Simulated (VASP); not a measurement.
LaSi3Ru: relaxation of cell and atoms with r2SCAN

Crystal: LaSi3Ru.

```
La Si Ru
1.0
    -2.13273    2.13273    4.98223
     2.13273   -2.13273    4.98223
     2.13273    2.13273   -4.98223
La Si Ru
1 3 1
Cartesian
  0.0000 0.0000 9.9574
  0.0000 0.0000 4.1624
  2.1327 0.0000 2.5974
  0.0000 2.1327 2.5974
  0.0000 0.0000 6.5332
```

The cell is a database's computed one.

```
Program                : VASP 6.6.1
Task                   : relaxation of cell and atoms
Functional             : r2SCAN
Potentials or basis    : VASP PAW PBE potentials, release 64 (La, Si, Ru_pv)
Cutoff                 : 600 eV
k mesh                 : 12 × 12 × 12
Occupations            : methfessel-paxton, width 0.1 eV
Spin                   : no spin polarisation
Further INCAR settings : ALGO = Normal; EDIFF = 1e-06; IBRION = 2; EDIFFG = -0.01; NSW = 90; ISIF = 3
```

```yaml
Relaxed_volume: 18.12 Å³/atom
Relaxed_cell: a = 5.827 Å, b = 5.827 Å, c = 5.827 Å, α = 137.10°, β = 137.10°, γ = 62.28°
Space_group_after_relaxing_to_0.05_Å: I4mm (No. 107)
Energy_gained_by_relaxing: 0.1 meV/atom
Ionic_steps: 7
Pressure_after_relaxing: 0.0 GPa
Largest_force_after_relaxing: 0.004 eV/Å
Band_gap_on_the_k_mesh: none (metal or under the smearing width)
```

Forces on the atoms (eV/Å):
```
La   0.000  0.000 -0.001
Si   0.000  0.000  0.004
Si   0.000  0.000 -0.001
Si   0.000  0.000 -0.001
Ru   0.000  0.000 -0.001
```

Step by step:
| step | energy change (eV) | largest force (eV/Å) | pressure (GPa) | volume (Å³) |
| --- | --- | --- | --- | --- |
| 1 | 0.0000 | 0.0391 | -0.08 | 90.65 |
| 2 | -0.0002 | 0.0212 | 0.07 | 90.53 |
| 3 | -0.0002 | 0.0201 | 0.07 | 90.51 |
| 4 | -0.0003 | 0.0142 | 0.00 | 90.58 |
| 5 | -0.0003 | 0.0143 | -0.01 | 90.59 |
| 6 | -0.0003 | 0.0152 | -0.02 | 90.59 |
| 7 | -0.0003 | 0.0038 | 0.03 | 90.58 |

Final structure:
```
La Si Ru
1.0
    -2.13078    2.13078    4.98739
     2.13078   -2.13078    4.98739
     2.13078    2.13078   -4.98739
La Si Ru
1 3 1
Cartesian
  0.0000 0.0000 9.9633
  0.0000 0.0000 4.1706
  2.1308 0.0000 2.6008
  0.0000 2.1308 2.6008
  0.0000 0.0000 6.5391
```

Levels at points of the mesh, in eV from the Fermi level:
```tsv
k point	band 16	band 17	band 18	band 19	band 20	band 21	band 22
(0.00, 0.00, 0.00)	-1.81	-0.83	-0.83	0.55	0.55	1.89	2.62
(0.50, 0.00, 0.00)	-1.86	-1.58	-1.03	-0.01	0.73	2.23	2.67
(0.50, 0.50, 0.00)	-2.12	-2.11	-1.40	-1.01	2.54	2.59	2.94
(0.50, 0.50, 0.50)	-1.89	-1.71	0.36	1.23	1.23	2.02	2.13
```

Run time: 67 min on 2 MPI ranks on AMD EPYC 9R45 (Zen 5) (shared host), peak memory 0.73 GiB a rank.

Caveat: the PAW data sets were made with another functional, which shifts forces and pressure a little. Spin-orbit coupling is left out, which matters for the levels of La.
